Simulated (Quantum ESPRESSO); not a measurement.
CrB2:

```
Cr B
1.0
     2.97000    0.00000    0.00000
    -1.48500    2.57210    0.00000
     0.00000    0.00000    3.07000
Cr B
1 2
Direct
  0.00000 0.00000 0.00000
  0.66667 0.33333 0.50000
  0.33333 0.66667 0.50000
```

Program: Quantum ESPRESSO 7.5. Alike in all runs: spin collinear, ferromagnetic start; cell as given; k mesh 10 × 10 × 9; cutoff (eV) 612; smearing fermi-dirac 0.05 eV.

Question: Order these runs on this cell by their pressure, lowest first.
A. level PBEsol+U; potentials or basis GBRV 1.5 PBEsol; U Cr d U = 3 eV; hubbard projectors ortho-atomic
B. level LDA; potentials or basis GBRV 1.5 LDA; form of the LDA correlation PZ81
C. level PBEsol+U; potentials or basis GBRV 1.5 PBEsol; U Cr d U = 1 eV; hubbard projectors ortho-atomic
D. level PBEsol; potentials or basis GBRV 1.5 PBEsol; hubbard projectors ortho-atomic
E. level PBEsol+U; potentials or basis GBRV 1.5 PBEsol; U Cr d U = 2 eV; hubbard projectors ortho-atomic

Answer: B (-18.8 GPa), D (-10.7 GPa), C (-3.6 GPa), E (2.0 GPa), A (6.5 GPa).

Caveats: a cell with one magnetic atom can't hold antiferromagnetic order, which such compounds often take; the U is typed as a test and isn't derived for this compound (some runs); so large a pressure means that the cell lies far from this level's equilibrium, or that cutoff or potentials fall short (some runs).

Not every run made on this cell is shown here.

Wall time of the runs with 3 atoms in the input: PBEsol single point, 22 s on 2 MPI ranks of Arm Neoverse V1; PBEsol+U single point (3 runs), 21 to 23 s each on 2 MPI ranks of Arm Neoverse V1; LDA band structure, 36 s on 2 MPI ranks of Arm Neoverse V2. This isn't a like-for-like benchmark. The hosts were shared, so the times are rough.
